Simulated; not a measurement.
KAlH4: ⁴¹K NMR of the central transition

Cell: a COD entry (perhaps calculated rather than measured) whose atoms were relaxed with PBE, the cell held.

Space group Pnma (No. 62); a = 8.8230, b = 5.8590, c = 7.3870 Å.

```
site  Wyckoff  site symmetry       x       y       z
   K       4c            .m.  0.3232  0.7500  0.6630
  Al       4c            .m.  0.0673  0.2500  0.6788
  H9       4c            .m.  0.7102  0.2500  0.9615
 H13       8d              1  0.5796  0.4757  0.6907
 H21       4c            .m.  0.0952  0.7500  0.4256
```

One atom of each set is listed.

The numbers come from a DFT calculation (PBE, plane waves and PAW, scalar-relativistic, 420 eV cutoff, Γ-centred 3×5×4 k-points, Fermi–Dirac smearing 0.02 eV).

⁴¹K has I = 3/2 and Q = 73.40 mb (Pyykkö 2018); at 11.7 T its Larmor frequency is ν₀ = 12.8 MHz. Only the quadrupole interaction is simulated: positions count from each site's isotropic chemical shift, and shift anisotropy, dipolar and J coupling are left out.

Simulated pattern of one K site (static powder, Gaussian broadening 0.8 kHz):

(offset (kHz), height): (-10.51, 1), (-9.81, 12), (-9.10, 29), (-8.40, 33), (-7.70, 34), (-6.99, 36), (-6.29, 38), (-5.59, 41), (-4.88, 44), (-4.18, 47), (-3.48, 52), (-2.77, 58), (-2.07, 66), (-1.37, 84), (-0.66, 100), (0.04, 98), (0.74, 100), (1.45, 63), (2.15, 38), (2.85, 33), (3.56, 30), (4.26, 26), (4.97, 11), (5.67, 0)

**Question.** Which |C_Q| and η does the pattern imply?

**Answer.** The pattern spans 14.6 kHz before broadening and its centre of gravity is at -1.95 kHz, which fixes P_Q; the places of the horns and steps fix η. That gives P_Q = 0.999 MHz, |C_Q| = 0.898 MHz and η = 0.85. The sign of C_Q can't be read from the pattern.

The relaxation (5 steps) took 85 s of wall time (85 s of CPU time) and 0.67 GiB at its peak, on 1 thread of Arm Neoverse V1 (aarch64; 8 cores open to the job, memory cap 2.5 GiB, no GPU), a shared host with a load of 0.5 a core.
